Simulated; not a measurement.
## A series in volume per atom on YHg

All results are calculated. Periodic Kohn-Sham DFT of a crystal at fixed atoms; pressure and stress are positive in compression; the energy is the free energy less that of spherical unpolarised free atoms; site moments are those in the method's own spheres, positive along +z.

Cell of the first row (space group Pm-3m, No. 221):
```
CELL_PARAMETERS angstrom
3.60750 0.00000 0.00000
0.00000 3.60750 0.00000
0.00000 0.00000 3.60750
ATOMIC_POSITIONS crystal
Y 0.50000 0.50000 0.50000
Hg 0.00000 0.00000 0.00000
```

Settings of every row: method frozen-core PAW; functional PBE; relativity scalar; k mesh 11x11x11; filling fermi-dirac; smearing width 0.05 eV; wave cutoff 420 eV; paw set soft_2.

Atom start moment: 0 on all atoms.

Limits: no spin-orbit coupling on heavy atoms; the cell comes from a prototype or a list of computed structures and needn't be the stable phase.

```
row  volume per atom (Å³)  pressure (GPa)
  1                23.474           7.995
  2                 24.21           5.115
  3                24.959           2.608
  4                25.455               ?
  5                25.707           0.469
  6                26.456          -1.352
```

Question: what pressure should row 4 give?

Worked fit of pressure. Take u = (V_r/V)^(2/3) − 1 with V_r = 24.959 Å³ an atom, which is twice the finite (Eulerian) strain; such expansions in the strain, on which the Birch-Murnaghan equation of state is built, carry the rest volume and the bulk modulus. The shown rows have u = 0.04174, 0.02052, 0, -0.01949, -0.03809. Least squares give pressure = 2.6068 + 115.908 × u + 315.09 × u² GPa; a straight line predicts inner rows, each left out in turn, worse (root mean square 0.23 against 0.0034 GPa). The rows lie off it by 0.001, -0.003, 0.001, 0.002, -0.001. The pressure vanishes at u = -0.0241, or V = 25.89 Å³ an atom, and there the bulk modulus at fixed shape and fractions is B = −V dP/dV = (2/3)(1 + u) dP/du = 65.5 GPa. The withheld row has u = -0.01303, so the fit gives 2.6068 + 115.908 × (-0.01303) + 315.09 × (-0.01303)² = 1.150 GPa.

The calculation gave 1.153 GPa. The fit lies 0.003 GPa (0.032 % of the column's range) below it; its largest miss of a shown row is 0.003 GPa.

Time and hardware: 6 timed runs behind this (inputs of 2 atoms) took 3.8 to 15 s of wall time each (median 4.9 s), on one thread (processor not recorded). The program was a development build.
